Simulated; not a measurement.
The system is Hf2CN.

```xyz
4
Lattice="1.6177 0.9340 5.2827 -1.6177 0.9340 5.2827 0.0000 -1.8679 5.2827" Properties=species:S:1:pos:R:3 pbc="T T T"
Hf    0.0000    0.0000    3.9835
Hf    0.0000    0.0000   11.8646
N     0.0000    0.0000    7.9240
C     0.0000    0.0000    0.0000
```

The cell comes from a database or a generator and needn't be the stable form of this composition.

* Program: an electronic-structure code
* Task: single point
* Functional: PBE
* Potentials or basis: built-in PAW
* Cutoff: 420 eV (not typed: the program's choice for these potentials)
* k mesh: 10 × 10 × 10
* Occupations: fermi-dirac, width 0.05 eV
* Spin: no spin polarisation

On this cell: pressure 4.8 GPa; largest force 0.070 eV/Å; band gap on the k mesh none (metal or under the smearing width).

The same run follows on a disturbed copy (atoms moved at random, drawn with an rms of 0.05 Å):

```xyz
4
Lattice="1.6177 0.9340 5.2827 -1.6177 0.9340 5.2827 0.0000 -1.8679 5.2827" Properties=species:S:1:pos:R:3 pbc="T T T"
Hf   -0.0132    0.0410    3.9768
Hf   -0.0518    0.0061   11.8910
N    -0.0661    0.0190    7.9284
C    -0.0069   -0.0233   -0.0165
```

**Question.** What does the disturbed cell give?

**Answer.** The energy (extrapolated to zero smearing) moves by +11.3 meV/atom; pressure 4.9 GPa; largest force 0.871 eV/Å; band gap on the k mesh none (metal or under the smearing width).

Forces in eV/Å, atoms in the order of the input:
```
Hf  -0.172 -0.487  0.250
Hf   0.178 -0.124 -0.624
N    0.396 -0.038 -0.044
C   -0.402  0.650  0.419
```

Stress tensor (GPa, compression positive):
```
5.44 0.21 0.30
0.21 4.78 0.53
0.30 0.53 4.38
```

Time and hardware: of two timed runs behind this (PBE single point; inputs of 4 atoms), the shorter took 5.5 s of wall time and the longer 84 s, on 2 threads of Arm Neoverse V1. Launch command: `dft run input.yaml --threads 2 --pin off --max-ram 5120MiB --backend cpu --events-out ev --progress --plain --runs-dir out`. The hosts were shared, so the times are rough. The program was a development build.
